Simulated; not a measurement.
# Cancellation of cutoff errors in HgTe

The calculation used DFT r2SCAN, scalar-relativistic, plane waves, PAW.

```
CELL_PARAMETERS angstrom
4.65544 0.00000 0.00000
-2.32772 4.03173 0.00000
0.00000 0.00000 10.42319
ATOMIC_POSITIONS crystal
Hg 0.31614 0.31614 0.00000
Hg 0.00000 0.68386 0.66667
Hg 0.68386 0.00000 0.33333
Te 0.48557 0.48557 0.50000
Te 0.00000 0.51443 0.16667
Te 0.51443 0.00000 0.83333
```

```
Γ-centred k-mesh : 6×6×4
occupation rule  : Gaussian smearing, 0.02 eV
spin treatment   : unpolarised
```

A second cell has all atoms moved and the lattice slightly strained:

```yaml
crystal:
  lattice:
    - [4.64244, 0.00600, -0.00079]
    - [-2.31603, 3.97189, -0.01288]
    - [-0.00177, -0.03433, 10.34840]
  atoms:
    - { symbol: Hg, position: [0.29206, 0.28048, 0.99477] }
    - { symbol: Hg, position: [0.99329, 0.68827, 0.65326] }
    - { symbol: Hg, position: [0.72694, 0.97788, 0.33837] }
    - { symbol: Te, position: [0.48695, 0.47550, 0.47800] }
    - { symbol: Te, position: [0.99824, 0.51832, 0.17566] }
    - { symbol: Te, position: [0.49915, 0.98264, 0.83729] }
```

It ran on a 6×6×4 mesh. Both were run at several values of the cutoff; energies per atom at zero smearing, errors against the largest value (600 eV), which isn't proved converged itself.

| cutoff | error, first cell (meV) | error, second cell (meV) |
| --- | --- | --- |
| 200 eV | 9294.18 | 9315.36 |
| 250 eV | 1210.89 | 1203.69 |
| 300 eV | 104.04 | 104.35 |
| 350 eV | 8.99 | 9.13 |
| 500 eV | 0.95 | 0.98 |

At the largest value the second cell lies 76.82 meV/atom above the first. What is the error of that difference at each value, and where does each quantity come within 1 meV/atom?

The error of the difference is the second cell's error less the first's:
| cutoff | difference (meV) | its error (meV) |
| --- | --- | --- |
| 200 eV | 98.00 | 21.18 |
| 250 eV | 69.62 | -7.20 |
| 300 eV | 77.13 | 0.31 |
| 350 eV | 76.97 | 0.15 |
| 500 eV | 76.85 | 0.03 |

The first cell's total energy stays within 1 meV/atom from 500 eV on, the difference from 300 eV on. Most of the error cancels, by a factor of about 168 in the median. A missing short wave mostly misdescribes the region near each nucleus, which both cells share; what doesn't cancel comes largely from the change of volume and bonding.

This form isn't the usual stable structure of the compound.

6 further runs of this set aren't shown.

Timing: 12 timed runs behind this (r2SCAN single point; inputs of 6 atoms) took 9.8 s to 2.5 min of wall time each (median 45 s), on one thread of virtual AMD Turin (Zen 5). Launch command: `dft run input.yaml --threads 1 --pin off --max-ram 2560MiB --backend cpu --events-out ev --progress --plain --runs-dir out`. The hosts were shared with other jobs. The program was a development build.
